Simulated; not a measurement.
# CeC₂, settings compared

Run with:

```bash
dft run input.yaml --threads 1 --pin off --max-ram 2560MiB --backend cpu --events-out ev --progress --plain --runs-dir out
```

input.yaml:

```yaml
crystal:
  lattice:
    - [0.0, 3.937727, 0.0]
    - [3.937727, 0.0, 0.0]
    - [1.968864, 1.968864, -3.290924]
  atoms:
    - { symbol: Ce, position: [0.0, 0.0, 0.0] }
    - { symbol: C, position: [0.4011, 0.4011, 0.1978] }
    - { symbol: C, position: [0.5989, 0.5989, 0.8022] }
  symmetry: { tolerance: 0.0003 }
kpoints:
  mp_grid: { grid: [6, 6, 6], shift: [0, 0, 0] }
magnetization:
  spin_polarized: false
scf:
  occupations: { method: fermi_dirac }
hamiltonian:
  pseudopotentials: { kind: paw }
  xc: pbe
basis:
  ecutwfc: 420
output:
  forces: true
  stress: true
  eigenvalues: true
```

Origin of the cell: a database entry, scaled a little.

The smearing width isn't typed, so it takes its default of 0.1 eV.

Output of this run (shortened):

```
band count auto-derived: 20 (N_el = 20.0; filled up to band 10; 14 by the electrons, moments and atoms)
Pseudopotentials: kind: paw
Pseudopotential: Ce, paw, valence charge 12, recommended cutoff 420 eV (normal), Ce.paw
Pseudopotential: C, paw, valence charge 4, recommended cutoff 420 eV (normal), C.paw
Functional definition: PBE
  exchange = pbe_x(kappa = kappa, mu = beta*pi^2/3)
  correlation = pbe_c(beta = beta)
Crystal: 3 atoms, lattice volume = 51.028 Å³
Basis set: ecut = 420 eV, 1007 PW (Γ), exchange–correlation on 54×54×60 points (8 copies of the dense FFT grid, shifted against one another)
Bands: 20, of which v1, the nominal top of the filled ones, is band 10 counted from 1 (9 counted from 0)
Symmetry: 16 space group operations
Space group: I4/mmm (ITA 139), of the structure as read, at distance tolerance 1.1e-3 Å
[… 5 lines left out …]
Initial density: superposition of atomic densities (neutral atoms: chi_scale 0, normalization atom), corrected by the library's trained network
Functional: x = pbe(κ = 0.804, μ = 0.219515), c = pbe(β = 0.066725)
SCF iter   1: F=—  HF=-7077.841117 eV  Δρ=2.33e-3  dr2=9.28e-4
SCF iter   2: F=—  HF=-7077.844191 eV  Δρ=1.30e-3  dr2=2.92e-4
SCF iter   3: F=—  HF=-7077.845517 eV  Δρ=7.94e-4  dr2=1.40e-4
SCF iter   4: F=—  HF=-7077.845449 eV  Δρ=1.51e-4  dr2=1.22e-5
SCF iter   5: F=—  HF=-7077.845455 eV  Δρ=3.92e-5  dr2=1.08e-6
SCF iter   6: F=—  HF=-7077.845455 eV  Δρ=1.36e-5  dr2=1.49e-7
SCF iter   7: F=-7077.845455 eV  HF=-7077.845455 eV  Δρ=3.70e-6  dr2=5.23e-9
SCF 1 converged in 7 iterations: F = -7077.845455 eV  dr2 = 5.23e-9
SCF converged after 7 iterations
Free energy (F): -7077.845455 eV
Harris-Foulkes:  -7077.845455 eV  (|F-HF|=1.37e-9)
Internal energy: -7077.644412 eV  (E = F + TS)
E sigma→0 (E₀):  -7077.744933 eV
Entropy (-TS):   -0.201044 eV (-67.015 meV/atom)
Fermi energy:    10.543896 eV
--- Per-component energies (eV) ---
  E_band       = -26.415986
  E_kinetic    = 541.058408
  E_local      = -612.497121  (includes V_loc(G=0)·N_el)
  E_nonlocal   = 12.296517
  E_hartree    = 186.106938
  E_xc         = -317.277852
  E_vxc        = -363.850800  (∫ρ·V_xc dr)
  E_paw        = -5675.425087  (= ΣΔE_a)
  E_vpaw       = 24.362142  (= ΣTr[D̂ρ^β])
  E_aug_tail   = 0.000013  (compensation charges beyond the density's cutoff)
  E_ewald      = -1211.906229
  E_smearing   = -0.201044  (= −TS)
  Σ components = -7077.845455   (vs F -7077.845455, Δ=0.00e0)
--- Forces (eV/Å), atoms counted from 1 ---
  atom   1  Ce    -0.000000    -0.000000     0.000000
  atom   2  C      0.000000     0.000000    -0.414453
  atom   3  C     -0.000000    -0.000000     0.414453
  max |Σ_I F_I| component: 0.00e0 eV/Å
--- Stress (GPa, compression-positive) ---
       -7.281015      -0.000000       0.000000
       -0.000000      -7.281015       0.000000
        0.000000       0.000000     -10.176655
  P = ⅓ Tr σ = -8.2462 GPa (-82.462 kbar)
```

The same input was run again with these changes:

1. `scf.occupations.method` fermi_dirac → tetrahedron_uncorrected; `magnetization` { spin_polarized: false } → { spin_polarized: true } (starts: ferro); typed moments: Ce1 1, C2 2, C3 2
2. `scf.convergence.dr2_threshold` default → 1.0e-11; `scf.mixing.preconditioner` default → resta
3. `hamiltonian.hubbard` default → { sites: [{ species: Ce, l: f, u_eff: 20.0 }] }; `scf.max_iter` default → 50

| run | end | SCF iterations | P (GPa) | max force component (eV/Å) | moment (μB) | ΔE(σ→0) (meV/atom) |
| --- | --- | --- | --- | --- | --- | --- |
| base | converged | 7 | -8.25 | 0.414 | – | 0 |
| 1 | SCF not converged | 100 | – | – | – | – |
| 2 | converged | 11 | -8.25 | 0.414 | – | 0.00 |
| 3 | converged | 10 | -12.93 | 1.030 | – | – |

Energies are compared only where functional, datasets, charge and starting cell are the same.

Not properties of the system: run 3 (an enormous U).

Caveats of the base run: f shells without a U or exact exchange are poorly placed; no spin polarisation, so a magnetic state may lie lower; no spin-orbit coupling, though heavy elements are present; the k mesh is coarse if the cell is a metal.

The base run took 2.1 s of wall time on 1 CPU thread(s) of a shared host, from the program's own first density.
